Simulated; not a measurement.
Structures of SiO2: which is lowest?

Plane-wave DFT with scalar-relativistic PAW potentials, cutoff 420 eV, Γ-centred meshes chosen by cell and gap, Gaussian smearing with energies taken to zero width. Every cell was relaxed (cell and atoms) in a run of its own, within the symmetry of its start. Functional: PBEsol.

Relaxed structures (starts from databases or built by putting these elements on another compound's sites):
A. Ibam, 6 atoms in the computed cell, a = 5.757 Å, b = 5.799 Å, c = 4.706 Å; sites (symmetry × multiplicity) Si 222 × 4, O ..m × 8; start: database
B. I-42d, 6 atoms in the computed cell, a = 4.980 Å, c = 7.337 Å; sites (symmetry × multiplicity) Si -4.. × 4, O .2. × 8; start: database
C. I4/mmm, 12 atoms in the computed cell, a = 8.971 Å, c = 5.251 Å; sites (symmetry × multiplicity) Si m.2m × 8, O ..2/m × 8 + m2m. × 8; start: database
D. Pnma, 12 atoms in the computed cell, a = 8.698 Å, b = 2.677 Å, c = 4.371 Å; sites (symmetry × multiplicity) Si .m. × 4, O .m. × 4 + .m. × 4; start: built
E. P3_121, 9 atoms in the computed cell, a = 4.948 Å, c = 5.440 Å; sites (symmetry × multiplicity) Si .2. × 3, O 1 × 6; start: database
F. P4_2/mnm, 6 atoms in the computed cell, a = 4.194 Å, c = 2.679 Å; sites (symmetry × multiplicity) Si m.mm × 2, O m.2m × 4; start: built

Problem. Rank them by energy. Could pressure change the order?

Solution.
| structure | group | E − E(lowest) (meV/atom) | V (Å³/atom) | gap on mesh (eV) |
| --- | --- | --- | --- | --- |
| B | I-42d | 0.0 | 15.16 | 5.82 |
| E | P3_121 | 3.2 | 12.81 | 5.72 |
| C | I4/mmm | 13.2 | 17.61 | 5.48 |
| F | P4_2/mnm | 71 | 7.85 | 5.36 |
| D | Pnma | 134 | 8.48 | 5.89 |
| A | Ibam | 399 | 13.09 | 4.79 |

B is lowest, 3 meV/atom under E. E is denser by 2.35 Å³/atom, so pressure favours it: ΔE/ΔV, with ΔE in eV and 1 eV/Å³ = 160.2 GPa, gives about 0.2 GPa for equal enthalpy if both cells were rigid, a rough figure since the two compress differently. Other structures may lie lower than all of these, and vibrations aren't counted.

Run times: 6 timed runs behind this (PBEsol cell relaxation; inputs of 6 to 12 atoms) took 17 s to 2.9 min of wall time each (median 44 s), on 1 to 4 threads of various Arm Neoverse and Intel Xeon processors (where recorded). Launch command of the longest: `dft run input.yaml --threads 1 --pin off --max-ram 2560MiB --backend cpu --events-out ev --progress --plain --runs-dir out`. Some hosts were shared, and the program was a development build.
